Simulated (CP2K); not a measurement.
The system is SrC2.

```
Sr C
1.0
     4.46189    0.00000    0.00000
     0.66809    4.41158    0.00000
    -2.56499   -2.20579    2.90925
Sr C
1 2
Direct
  0.00000 0.00000 0.00000
  0.58800 0.58800 0.00000
  0.41200 0.41200 0.00000
```

- Program: CP2K 2026.2
- Task: single point
- Functional: PBE
- Potentials or basis: POTENTIAL_UZH Sr GTH-PBE-q10, C GTH-PBE-q4; TZVP-MOLOPT-PBE-GTH basis
- Density cutoff: 8163 eV
- k mesh: 9 × 9 × 9
- Occupations: fermi-dirac, width 0.05 eV
- Spin: no spin polarisation

On this cell: pressure 7.7 GPa; largest force 6.696 eV/Å; band gap on the k mesh 1.98 eV, indirect (least direct gap 2.74 eV).

The same run follows on a disturbed copy (atoms moved at random, drawn with an rms of 0.05 Å):

```
CELL_PARAMETERS angstrom
4.46189 0.00000 0.00000
0.66809 4.41158 0.00000
-2.56499 -2.20579 2.90925
ATOMIC_POSITIONS crystal
Sr 0.00045 0.99158 0.99842
C 0.60007 0.59462 0.01643
C 0.42656 0.42305 0.01858
```

**Question.** What does the disturbed cell give?

**Answer.** The energy moves by +43.3 meV/atom; pressure 9.6 GPa; largest force 8.673 eV/Å; band gap on the k mesh 2.04 eV, indirect (least direct gap 2.78 eV).

Forces on the atoms (eV/Å):
```
Sr   0.078  0.109  0.139
C    6.508  5.533 -0.105
C   -6.587 -5.642 -0.034
```

Stress tensor (GPa, compression positive):
```
16.38 13.63 -0.17
13.63 11.89 -0.15
-0.17 -0.15  0.47
```

Caveats: an odd mesh through Γ misses points on the zone boundary, where band edges often lie; the basis of atomic orbitals isn't converged, which shifts pressures, moduli and gaps; forces of over 1 eV/Å show positions far from the minimum, so gaps and moduli don't describe the material at rest (some runs).

Time and hardware: of two timed runs behind this (PBE single point; inputs of 3 atoms), the shorter took 74 s of wall time and the longer 79 s, on one thread of Intel Xeon 6975P-C (Granite Rapids). Launch command: `OMP_NUM_THREADS=1 cp2k.psmp -i src2_scf.inp -o src2_scf.out`. The hosts were shared, so the times are rough.
